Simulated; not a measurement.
Wanted: the native input for a run.

```
Task                                : band structure
Functional                          : PBEsol
Potentials or basis                 : built-in PAW
Cutoff                              : 420 eV (not typed: the program's choice for these potentials)
k mesh                              : 8 × 8 × 4
Occupations                         : fermi-dirac, width 0.05 eV
Spin                                : no spin polarisation
Path                                : [["G", "M", "K", "G", "A", "L", "H", "A"], ["L", "M"], ["K", "H"]]
Points for each segment of the path : 14
```

Crystal: BaO.

```
CELL_PARAMETERS angstrom
3.81863 0.00000 0.00000
-1.90932 3.30703 0.00000
0.00000 0.00000 6.65420
ATOMIC_POSITIONS crystal
Ba 0.66667 0.33333 0.75000
Ba 0.33333 0.66667 0.25000
O 0.00000 0.00000 0.00000
O 0.00000 0.00000 0.50000
```

The cell comes from a database or a generator and needn't be the stable form of this composition.

These files were run (other wordings do the same):

input.yaml

```yaml
crystal:
  lattice:
    - [3.8186334614, 0.0, 0.0]
    - [-1.9093167307, 3.3070335853, 0.0]
    - [0.0, 0.0, 6.65419919]
  atoms:
    - { symbol: Ba, position: [0.6666666667, 0.3333333333, 0.75] }
    - { symbol: Ba, position: [0.3333333333, 0.6666666667, 0.25] }
    - { symbol: O, position: [0.0, 0.0, 0.0] }
    - { symbol: O, position: [0.0, 0.0, 0.5] }
hamiltonian:
  xc: pbesol
  pseudopotentials: { kind: paw }
kpoints:
  mp_grid: { grid: [8, 8, 4] }
  band_path:
    path:
      - [[0.0, 0.0, 0.0], [0.5, 0.0, 0.0], [0.3333333333, 0.3333333333, 0.0], [0.0, 0.0, 0.0], [0.0, 0.0, 0.5], [0.5, 0.0, 0.5], [0.3333333333, 0.3333333333, 0.5], [0.0, 0.0, 0.5]]
      - [[0.5, 0.0, 0.5], [0.5, 0.0, 0.0]]
      - [[0.3333333333, 0.3333333333, 0.0], [0.3333333333, 0.3333333333, 0.5]]
    npoints: 14
scf:
  occupations: { method: fermi_dirac, width: 0.05 }
  n_extra_bands: 10
output:
  forces: true
  stress: true
  eigenvalues: true
  fatbands: false
  write_density: true
  write_potential: true
  elf: true
  volumetric_format: npy
```

Potentials or basis: built-in PAW.

Command:

```bash
$ dft run input.yaml --threads 2 --pin off --max-ram 5632MiB --backend cpu --events-out ev --progress --plain --runs-dir out
```

It gave:

```json
{"Pressure": "-3.8 GPa", "Band gap on the k mesh": "2.43 eV, indirect (least direct gap 2.48 eV)", "Band gap along the path": "2.43 eV, indirect (least direct gap 2.48 eV)"}
```

Caveat: the pressure holds a Pulay correction of +0.3 GPa for the finite cutoff; spin-orbit coupling is left out, which moves the levels of the heavy elements; the PAW data sets come from PBE, with cores solved anew for the run's functional, which leaves a small shift of forces and pressure.

Run time: 8.8 s on 2 threads of Intel(R) Xeon(R) Processor @ 2.70GHz, with other jobs on the host, peak memory 0.44 GiB.
